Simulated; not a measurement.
A plane-wave DFT run (scalar-relativistic PAW potentials unless the input names others): input and command.

```yaml
crystal:
  lattice:
    - [5.9600684162, 0.0, 0.0]
    - [0.0, -5.9600684162, 0.0]
    - [0.0, 0.0, -5.9600684162]
  atoms:
    - { symbol: In, position: [0.0, 0.5, 0.5] }
    - { symbol: In, position: [0.5, 0.0, 0.5] }
    - { symbol: In, position: [0.5, 0.5, 0.0] }
    - { symbol: In, position: [0.0, 0.0, 0.0] }
    - { symbol: P, position: [0.75, 0.75, 0.6820477599] }
    - { symbol: P, position: [0.25, 0.25, 0.75] }
    - { symbol: P, position: [0.25, 0.75, 0.25] }
    - { symbol: P, position: [0.75, 0.25, 0.25] }
basis:
  ecutwfc: 420
kpoints:
  mp_grid: { grid: [6, 6, 6] }
hamiltonian:
  xc: pbe
scf:
  occupations: { method: gaussian, width: 0.15 }
output:
  forces: true
  eigenvalues: true
  stress: true
accuracy: low
```

```bash
dft run input.yaml --threads 1 --pin off --max-ram 2560MiB --backend cpu --events-out ev --progress --plain --runs-dir out
```

Abridged log:
```
Basis set: ecut = 420 eV, 4139 PW (Γ), exchange–correlation on 80×80×80 points (8 copies of the dense FFT grid, shifted against one another)
Bands: 44, of which v1, the nominal top of the filled ones, is band 36 counted from 1 (35 counted from 0)
Symmetry: 4 space group operations
k-points: 52 of 216 (time reversal used)
SCF iter   1: F=—  HF=-25415.327076 eV  |F-HF|=—  |Δ(HF+E_count)|=         —  Δρ=1.70e-3  dr2=1.33e-2  ethr=1.77e-3  ⟨swp⟩=8.7  Hψ=10088  notcnv=0
SCF iter   2: F=—  HF=-25415.324755 eV  |F-HF|=—  |Δ(HF+E_count)|=   2.32e-3  Δρ=7.70e-4  dr2=2.49e-3  ethr=1.85e-5  ⟨swp⟩=2.7  Hψ=4684  notcnv=0  defer=2
SCF iter   3: F=—  HF=-25415.324801 eV  |F-HF|=—  |Δ(HF+E_count)|=   4.57e-5  Δρ=2.59e-4  dr2=2.58e-4  ethr=3.46e-6  ⟨swp⟩=2.0  Hψ=2846  notcnv=0
automatic band count: iteration 3 solves 43 bands in place of 44: the levels show a gap, and the empty bands left out lie too high to hold charge; the band table lists the bands solved (type scf.n_extra_bands for more)
SCF iter   4: F=—  HF=-25415.324986 eV  |F-HF|=—  |Δ(HF+E_count)|=   1.85e-4  Δρ=9.39e-5  dr2=3.86e-5  ethr=3.58e-7  ⟨swp⟩=2.9  Hψ=4586  notcnv=0
SCF iter   5: F=—  HF=-25415.324983 eV  |F-HF|=—  |Δ(HF+E_count)|=   2.85e-6  Δρ=2.74e-5  dr2=2.56e-6  ethr=5.36e-8  ⟨swp⟩=3.0  Hψ=4070  notcnv=0
SCF iter   6: F=—  HF=-25415.324987 eV  |F-HF|=—  |Δ(HF+E_count)|=   4.00e-6  Δρ=8.88e-6  dr2=2.40e-7  ethr=3.55e-9  ⟨swp⟩=2.1  Hψ=3022  notcnv=0
SCF iter   7: F=-25415.324988 eV  HF=-25415.324988 eV  |F-HF|=1.67e-8  |Δ(HF+E_count)|=   3.28e-7  Δρ=2.30e-6  dr2=1.50e-8  ethr=1.39e-10  ⟨swp⟩=11.7  Hψ=10013  notcnv=0
SCF 1 converged in 7 iterations: F = -25415.324988 eV  dr2 = 1.50e-8
SCF converged after 7 iterations
Free energy (F): -25415.324988 eV
Harris-Foulkes:  -25415.324988 eV  (|F-HF|=1.67e-8)
Internal energy: -25415.324509 eV  (E = F + TS)
E sigma→0 (E₀):  -25415.324748 eV
Entropy (-TS):   -0.000479 eV (-0.060 meV/atom)
Fermi energy:    6.677194 eV
--- Forces (eV/Å), atoms counted from 1 ---
  atom   1  In     0.96999199     0.96999199     0.83871938
  atom   2  In    -0.96999199    -0.96999199     0.83871938
  atom   3  In     0.36213107    -0.36213107     0.49402758
  atom   4  In    -0.36213107     0.36213107     0.49402758
  atom   5  P      0.00000000     0.00000000    -3.37408680
  atom   6  P      0.00000000     0.00000000     0.01561511
  atom   7  P      0.00000000     0.00000000     0.34648327
  atom   8  P      0.00000000     0.00000000     0.34648327
--- Stress (GPa, compression-positive) ---
        1.543778       2.325813       0.000000
        2.325813       1.543778       0.000000
        0.000000       0.000000      -0.068231
  P = ⅓ Tr σ = 1.0064 GPa (10.064 kbar)
```

Apart from outputs and empty bands, the input differs from a reference run on usual settings in scf.occupations.width: 0.05 → 0.15; accuracy: not typed → "low". The reference, at the same geometry (not necessarily relaxed), gave pressure 1.00 GPa, largest force 3.375 eV/Å, gap on the mesh 0.27 eV. This run converged in 7 SCF iterations (reference: 7) with an energy at zero smearing 0.02 meV/atom above the reference's, pressure 1.01 GPa, largest force 3.374 eV/Å, gap on the mesh 0.27 eV. Its accuracy level is looser than usual, yet energy, pressure and forces hardly moved.

It took 19 s on 1 thread of Intel(R) Xeon(R) 6975P-C (Granite Rapids) (shared host), peak memory 0.63 GiB.